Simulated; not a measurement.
The system is Nb2O5.

```
CELL_PARAMETERS angstrom
3.09110 -2.62631 0.00000
3.09110 2.62631 0.00000
-2.80016 0.00000 5.13074
ATOMIC_POSITIONS crystal
Nb 0.15030 0.22909 0.29506
Nb 0.77091 0.84970 0.70494
O 0.36268 0.79107 0.35373
O 0.76211 0.88408 0.03605
O 0.11592 0.23789 0.96395
O 0.20893 0.63732 0.64627
O 0.71714 0.28286 0.50000
```

The cell comes from a database or a generator and needn't be the stable form of this composition.

Program: an electronic-structure code. Alike in all runs: potentials or basis built-in PAW; no spin polarisation; cell as given; k mesh 7 × 7 × 5. Hardware: 4 threads of Arm Neoverse V2, with other jobs on the host.

Q: Order these runs on this cell by their wall time, lowest first.
A. task band structure; level PBEsol; cutoff (eV) 420; smearing fermi-dirac 0.05 eV; points for each segment of the path 10
B. task band structure; level r2SCAN; cutoff (eV) 500; smearing fermi-dirac 0.05 eV; points for each segment of the path 10
C. task single point; level PBE; cutoff (eV) 420; smearing gaussian 0.013 eV

A: C (4.7 s), A (10 s), B (25 s).
